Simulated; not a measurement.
Runs of the program on ReSe2. The typed cell holds 12 atoms: a = 6.606 Å, b = 6.720 Å, c = 6.727 Å, α = 91.82°, β = 104.93°, γ = 118.93°.

| task | level | cell | cutoff (eV) | points for each segment of the path | gap on the mesh (eV) | pressure (GPa) | relaxed volume (Å³/atom) | largest force (eV/Å) |
| --- | --- | --- | --- | --- | --- | --- | --- | --- |
| relaxation of cell and atoms | BLYP+D4 | relaxed | 420 | - | 0.91 | 0.0 | 20.33 | 0.01 |
| relaxation of cell and atoms | PBEsol+D3(BJ) | relaxed | 420 | - | (a) | 0.0 | (b) | - |
| relaxation of cell and atoms | revPBE+D4 | relaxed | 420 | - | 0.91 | 0.0 | 19.63 | - |
| band structure | r2SCAN | as given | 500 | 10 | 0.83 | 5.0 | - | (c) |
| relaxation of cell and atoms | RPBE+D3(BJ) | relaxed | 420 | - | - | 0.0 | 16.40 | - |

Alike in all rows: potentials or basis built-in PAW; no spin polarisation; k mesh 5 × 5 × 4; smearing fermi-dirac 0.05 eV.

Task: Estimate the missing entries.

Result: (a) 0.82; (b) 19.04; (c) 2.62.

Caveats: the PAW data sets come from PBE, with cores solved anew for the run's functional, which leaves a small shift of forces and pressure; the plane-wave basis is chosen anew once the cell has moved, so the energies of steps on either side of that aren't comparable (some runs); spin-orbit coupling is left out, which moves the levels of the heavy elements (some runs); odd divisions of the mesh miss points on the zone boundary, where band edges often lie, so the gap on the mesh can be too wide (some runs); forces of over 1 eV/Å show positions far from the minimum, so gaps and moduli don't describe the material at rest (some runs); the volume moved by over 15 % (some runs); the volume moved by -21 % from the deposited cell, more than functionals usually miss (some runs).

A k mesh can miss the band edges, and the runs leave out spin-orbit coupling on Re, Se.

Runs at the PBE level aren't shown here.

Wall time of the runs with 12 atoms in the input: r2SCAN band structure, 3.3 min; BLYP+D4 cell relaxation, 9.5 min; PBEsol+D3(BJ) cell relaxation, 11 min; RPBE+D3(BJ) cell relaxation, 15 min; revPBE+D4 cell relaxation, 16 min. They ran on 4 threads of Intel Xeon at 2.5 GHz (Skylake/Cascade Lake). Launch command: `dft run input.yaml --threads 4 --pin off --max-ram 11264MiB --backend cpu --events-out ev --progress --plain --runs-dir out`. This isn't a like-for-like benchmark. The hosts were shared with other jobs. The program was a development build.
